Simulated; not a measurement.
Here is a calculation.

input.yaml

```yaml
crystal:
  lattice:
    - [0.0, 3.245, 3.245]
    - [3.245, 0.0, 3.245]
    - [3.245, 3.245, 0.0]
  atoms:
    - { symbol: La, position: [0.0, 0.0, 0.0] }
    - { symbol: Sb, position: [0.5, 0.5, 0.5] }
hamiltonian:
  xc: revpbe
  pseudopotentials: { kind: paw }
  dispersion: d3bj
kpoints:
  mp_grid: { grid: [7, 7, 7] }
scf:
  occupations: { method: fermi_dirac, width: 0.05 }
output:
  forces: true
  stress: true
relax:
  f_tol: 0.01
  max_steps: 40
  cell: { stress_tol: 0.05 }
```

Potentials or basis: built-in PAW.

Command:

```console
$ dft run input.yaml --threads 2 --pin off --max-ram 5632MiB --backend cpu --events-out ev --progress --plain --runs-dir out
```

Question: Predict the relaxed cell.

Answer: a = 4.555 Å, b = 4.555 Å, c = 4.555 Å, α = 60.00°, β = 60.00°, γ = 60.00°.

Question: Predict the space group after relaxing (to 0.05 Å).

Answer: Fm-3m (No. 225).

Step by step:
```csv
step,energy change (eV),largest force (eV/Å),volume (Å³)
1,0.0000,0.0000,68.34
2,-0.0039,0.0000,65.78
3,-0.0065,0.0000,66.81
4,-0.0063,0.0000,66.81
```

Caveat: the plane-wave basis is chosen anew once the cell has moved, so the energies of steps on either side of that aren't comparable; the PAW data sets come from PBE, with cores solved anew for the run's functional, which leaves a small shift of forces and pressure. Spin-orbit coupling is left out, which matters for the levels of La, Sb.

Run time: the revPBE+D3(BJ) cell relaxation behind this (2 atoms in its input) took 1.9 s (wall time) on 2 threads of Intel Xeon 6975P-C (Granite Rapids), with a peak memory of 0.42 GiB. The host was shared, so the time is rough. The program was a development build.
